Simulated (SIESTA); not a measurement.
Crystal: MnAu.

```
CELL_PARAMETERS angstrom
3.18872 0.00000 0.00000
0.00000 3.18872 0.00000
0.00000 0.00000 3.30986
ATOMIC_POSITIONS crystal
Au 0.00000 0.00000 0.00000
Mn 0.50000 0.50000 0.50000
```

The cell comes from a database or a generator and needn't be the stable form of this composition.

Base run:

| Property | Result |
| --- | --- |
| Program | SIESTA 5.4.2 |
| Functional | LDA |
| Potentials or basis | PseudoDojo 0.4 standard (LDA files) |
| Basis | DZP (energy shift 0.003 Ry; two zetas on semicore shells) |
| Grid cutoff | 800 Ry |
| Energy shift | 0.003 Ry |
| k mesh | 8 × 8 × 8 |
| Occupations | fermi-dirac, width 0.05 eV |
| Spin | collinear spin, ferromagnetic start |
| Starting moments | [0.0, 4.0] μB |

Its results: band gap on the k mesh none (metal or under the smearing width); pressure -12.3 GPa; net moment 4.06 μB per cell; site moments Au -0.15; Mn +4.21 μB.

Q: The run is repeated on the same cell with these changes: functional from LDA to PBEsol; potentials or basis from PseudoDojo 0.4 standard (LDA files) to PseudoDojo 0.4 standard (PBEsol files). What comes out?

A: Band gap on the k mesh none (metal or under the smearing width); pressure -6.9 GPa; net moment 4.15 μB per cell; site moments Au -0.21; Mn +4.36 μB.

Caveats: short orbitals over semicore shells can move pressures by several GPa; the basis of atomic orbitals isn't converged, which shifts pressures, moduli and gaps.

Not every run made on this cell is shown here.

Wall times with 2 atoms in the input: PBEsol band structure, 77 s on one thread of Arm Neoverse V2; LDA band structure, 93 s on one thread of Intel Xeon Platinum 8488C (Sapphire Rapids). Launch command of the longer: `siesta < MnAu.fdf > MnAu.out 2>&1`. Each time covers all that its run computed. The hosts were shared with other jobs, which can slow a run.
